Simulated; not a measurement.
## Structure relaxation of K₂TiCl₆

Theory: DFT PBE, scalar-relativistic, plane waves, PAW. Cutoff 420 eV, Γ-centred k mesh, Gaussian smearing, no spin polarisation in the final step.

The start is a database structure of K₂TiCl₆, space group Fm-3m (No. 225).

```yaml
crystal:
  lattice:
    - [0.00000, 4.89600, 4.89600]
    - [4.89600, 0.00000, 4.89600]
    - [4.89600, 4.89600, 0.00000]
  atoms:
    - { symbol: K, position: [0.25000, 0.25000, 0.25000] }
    - { symbol: K, position: [0.75000, 0.75000, 0.75000] }
    - { symbol: Ti, position: [0.00000, 0.00000, 0.00000] }
    - { symbol: Cl, position: [0.76000, 0.24000, 0.24000] }
    - { symbol: Cl, position: [0.24000, 0.76000, 0.24000] }
    - { symbol: Cl, position: [0.24000, 0.76000, 0.76000] }
    - { symbol: Cl, position: [0.76000, 0.24000, 0.76000] }
    - { symbol: Cl, position: [0.24000, 0.24000, 0.76000] }
    - { symbol: Cl, position: [0.76000, 0.76000, 0.24000] }
```

Steps on the 6×6×6 mesh (9 atoms). 4 of 4 steps are shown, and the free energy counts from the last. Trial steps that were taken back and renewals of the plane-wave basis can be among the rows.

```tsv
step	ΔF (meV/atom)	V (Å³/atom)	P (GPa)	largest force component (eV/Å)
1	6.5	26.08	1.11	0.008
2	1.0	27.33	0.55	0.072
3	0.1	27.98	0.03	0.010
4	0.0	27.98	0.03	0.010
```

A final relaxation ran on a 6×6×6 mesh. The relaxed crystal, Fm-3m (No. 225):

```cif
data_structure
_symmetry_space_group_name_H-M 'Fm-3m'
_symmetry_Int_Tables_number 225
_cell_length_a 10.0237
_cell_length_b 10.0237
_cell_length_c 10.0237
_cell_angle_alpha 90.000
_cell_angle_beta 90.000
_cell_angle_gamma 90.000
_cell_volume 1007.13
loop_
_atom_site_label
_atom_site_type_symbol
_atom_site_symmetry_multiplicity
_atom_site_Wyckoff_symbol
_atom_site_fract_x
_atom_site_fract_y
_atom_site_fract_z
_atom_site_occupancy
K1 K 8 c 0.25000 0.75000 0.75000 1
Ti1 Ti 4 a 0.00000 0.00000 0.00000 1
Cl1 Cl 24 e 0.23533 0.00000 0.00000 1
```

For K₂TiCl₆, the volume per atom is 27.98 Å³ and the density is 2.23 g/cm³. The energy over the elements is -1.835 eV/atom. The gap on the 6×6×6 mesh is 2.11 eV.

Formation energies are uncorrected and refer to the elements' standard structures at the same level (Cl₂ as a molecule).

The final run used a 6×6×6 mesh on its 9-atom cell and 0.02 eV smearing.

A structure relaxed within its symmetry needn't be a true minimum.

Cost: 3 runs of about 1.4 core-minutes in all, on Arm Neoverse V2 (shared hosts).